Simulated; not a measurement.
Na2AlSi3HO9: do the settings matter for the field gradients?

Cell: a structure deposited in the COD, taken as it stands.

```cif
data_Na2AlSi3HO9
_symmetry_space_group_name_H-M 'P-1'
_symmetry_Int_Tables_number 2
_cell_length_a 7.1814
_cell_length_b 7.2474
_cell_length_c 8.6432
_cell_angle_alpha 80.229
_cell_angle_beta 79.230
_cell_angle_gamma 64.328
loop_
_atom_site_label
_atom_site_type_symbol
_atom_site_symmetry_multiplicity
_atom_site_Wyckoff_symbol
_atom_site_fract_x
_atom_site_fract_y
_atom_site_fract_z
Na1 Na 2 i 0.3865 0.7836 0.9445
Na3 Na 2 i 0.2388 0.5842 0.5567
Al Al 2 i 0.0510 0.1939 0.1453
Si7 Si 2 i 0.1947 0.0580 0.6365
Si9 Si 2 i 0.4184 0.9042 0.3068
Si11 Si 2 i 0.1102 0.5978 0.1884
H H 2 i 0.4147 0.5673 0.2535
O15 O 2 i 0.1355 0.8669 0.7154
O17 O 2 i 0.4738 0.6674 0.3494
O19 O 2 i 0.9944 0.2799 0.6518
O21 O 2 i 0.3000 0.0019 0.1481
O23 O 2 i 0.0212 0.4224 0.2046
O25 O 2 i 0.3740 0.0454 0.7297
O27 O 2 i 0.0431 0.7630 0.0353
O29 O 2 i 0.3594 0.5014 0.1804
O31 O 2 i 0.2676 0.0453 0.4485
```

One atom of each set is listed.

Reference run. Method: Kohn–Sham DFT, PBE, plane waves and PAW, scalar-relativistic, 420 eV cutoff, Γ-centred 3×3×3 k-points, Fermi–Dirac smearing 0.02 eV.

(1) The input is changed as follows: `kpoints.mp_grid.grid`: [3, 3, 3] → [1, 1, 1]. What happens to V_zz (10²¹ V/m²) and η?

Answers

(1) 

| site | V_zz reference | η reference | V_zz changed | η changed |
| --- | --- | --- | --- | --- |
| Na1 | -1.05 | 0.91 | -1.04 | 0.88 |
| Na3 | 1.22 | 0.46 | 1.20 | 0.46 |
| Al | 1.37 | 0.96 | 1.35 | 0.95 |
| Si7 | -0.83 | 0.25 | -0.84 | 0.29 |
| Si9 | -3.54 | 0.51 | -3.58 | 0.51 |
| Si11 | 2.06 | 0.44 | 2.05 | 0.48 |
| H | 1.30 | 0.10 | 1.30 | 0.10 |
| O17 | 4.81 | 0.46 | 4.79 | 0.47 |
| O19 | 7.51 | 0.50 | 7.46 | 0.54 |
| O21 | 5.94 | 0.39 | 5.98 | 0.38 |
| O23 | 6.74 | 0.40 | 6.61 | 0.43 |
| O25 | 7.95 | 0.42 | 7.90 | 0.40 |

The largest change of V_zz is on O23, from 6.74 to 6.61. In per cent, |V_zz| changes by -2 to -1 on Na, -2 on Al, 0 to +1 on Si, 0 on H, -2 to +1 on O (all sites that start above 0.5). The table leaves out 4 of the 16 sites, with |V_zz| up to 8.95; their tensors move by 0.15 at most along any direction. The statements above cover all sites. SCF iterations: 8 and 8. In the changed run the k-mesh is coarser than the standard one, so its values aren't converged ones.

On the reference run: At this cell the principal stresses reach 7 GPa in size with PBE, which can matter for small gradients. The largest force is 1.8 eV/Å, so the atoms aren't at the calculated equilibrium and relaxing them would move these values.

Of two timed runs behind this (inputs of 32 atoms), the shorter needed 10 s of wall time and the longer 80 s, on one thread of Arm Neoverse V1. Launch command: `dft run input.yaml --threads 1 --pin off --max-ram 3072MiB --backend cpu --events-out ev --progress --plain --runs-dir out`. The hosts were shared, so the times are rough. The program was a development build.
